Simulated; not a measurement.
CuO under changes of volume

One of the cells (10.729 Å³/atom); the others are scaled copies at fixed shape and fractional positions:

```
Cu O
1.0
     2.87950    0.00000    0.00000
     0.03907    2.87928    0.00000
     0.01750    0.01724    5.17634
Cu O
2 2
Direct
  0.00000 0.50000 0.00000
  0.50000 0.00000 0.50000
  0.99842 0.00167 0.74989
  0.00158 0.99833 0.25011
```

The cell comes from a database or a generator and needn't be the stable form of this composition.

```yaml
Program: an electronic-structure code
Functional: r2SCAN
Potentials_or_basis: built-in PAW
Cutoff: "500 eV (not typed: the program's choice for these potentials)"
k_mesh: 9 × 9 × 5
Occupations: fermi-dirac, width 0.05 eV
Spin: no spin polarisation
```

```tsv
volume (Å³/atom)	energy over the lowest point (meV/atom)	pressure (GPa)	largest force (eV/Å)
10.085	20.43	11.6	0.012
10.300	8.03	7.0	0.012
10.515	?	?	?
10.729	0.00	-0.7	0.012
10.944	3.19	-4.0	0.012
11.158	10.52	-6.9	0.013
11.373	21.53	-9.5	0.014
```

**Question.** What does the run at 10.515 Å³/atom give?

**Answer.** Energy over the lowest point 1.43 meV/atom; pressure 2.9 GPa; largest force 0.012 eV/Å.

Worked out: A Birch-Murnaghan fit of order 3 (a polynomial in V^(-2/3)) to the other rows has its minimum at 10.68 Å³/atom with B0 = V·E''(V) = 176 GPa and B' = 4.6 at fixed shape and positions, which overstates the stiffness. It gives 1.42 meV/atom at 10.515 Å³/atom, against the run's 1.43, and -dE/dV = 2.9 GPa, against 2.9.

Energies are extrapolated to zero smearing.

Caveats: the run has no spin polarisation; the PAW data sets come from PBE, with cores solved anew for the run's functional, which leaves a small shift of forces and pressure.

Run times: 7 timed runs behind this (r2SCAN single point; inputs of 4 atoms) took 13 to 17 s of wall time each (median 16 s), on 2 threads of Arm Neoverse V2. Launch command: `dft run input.yaml --threads 2 --pin off --max-ram 5632MiB --backend cpu --events-out ev --progress --plain --runs-dir out`. The hosts were shared, and the program was a development build.
